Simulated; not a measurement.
Input and command of a plane-wave DFT calculation:

```yaml
crystal:
  lattice:
    - [8.3371926547, 0.0, 0.0]
    - [0.0, 5.8952854622, 0.0]
    - [0.0, 0.0, 26.343094491]
  atoms:
    - { symbol: Na, position: [0.25, 0.5, 0.3036848994] }
    - { symbol: Na, position: [0.75, 0.5, 0.3036848994] }
    - { symbol: Br, position: [0.25, 0.0, 0.3036848994] }
    - { symbol: Br, position: [0.75, 0.0, 0.3036848994] }
    - { symbol: Na, position: [0.5, 0.0, 0.3828061342] }
    - { symbol: Na, position: [0.0, 0.0, 0.3828061342] }
    - { symbol: Br, position: [0.5, 0.5, 0.3828061342] }
    - { symbol: Br, position: [0.0, 0.5, 0.3828061342] }
    - { symbol: Na, position: [0.7514991414, 0.499740608, 0.4667079793] }
    - { symbol: Na, position: [0.250424496, 0.499915597, 0.4662268253] }
    - { symbol: Br, position: [0.7500448538, -0.0002198717, 0.4617376221] }
    - { symbol: Br, position: [0.2487512441, 3.17656e-05, 0.4641343403] }
    - { symbol: Na, position: [-0.0071378108, 0.006447055, 0.537581845] }
    - { symbol: Na, position: [0.5036566035, -0.0050908202, 0.5362655681] }
    - { symbol: Br, position: [0.003265167, 0.5056122247, 0.5442502477] }
    - { symbol: Br, position: [0.5003284826, 0.4953754809, 0.5443399027] }
    - { symbol: Si, position: [0.7021536379, 0.3112905962, 0.6595348067] }
    - { symbol: Cl, position: [0.7346893243, 0.0037126684, 0.6199559723] }
    - { symbol: H, position: [0.7826537492, 0.4942747975, 0.6308997174] }
    - { symbol: H, position: [0.7803053656, 0.2696607176, 0.7096066727] }
    - { symbol: H, position: [0.5266292188, 0.3415716297, 0.6661065767] }
basis:
  ecutwfc: 420
kpoints:
  mp_grid: { grid: [2, 3, 1] }
hamiltonian:
  xc: pbe
  dispersion: d3bj
scf:
  occupations: { method: gaussian, width: 0.05 }
output:
  forces: true
  eigenvalues: true
  write_density: true
  volumetric_format: npy
efield:
  axis: 3
  dipole_correction: true
  ramp_width: 0.04
```

```bash
dft run input.yaml --threads 4 --pin off --max-ram 10240MiB --backend cpu --events-out ev --progress --plain --runs-dir out
```

Processor: Arm Neoverse V1, 4 threads, on a host shared with other jobs.

Problem. How long does it run, and how much memory does it take?

Solution. About 19 s on 4 threads of Arm Neoverse V1 (shared host), peak memory 2.1 GiB. It solves 92 bands at 4 k points (the mesh reduced by the symmetry that the task leaves, which can be less than the crystal's) with about 25217 plane waves, in 7 SCF iterations.
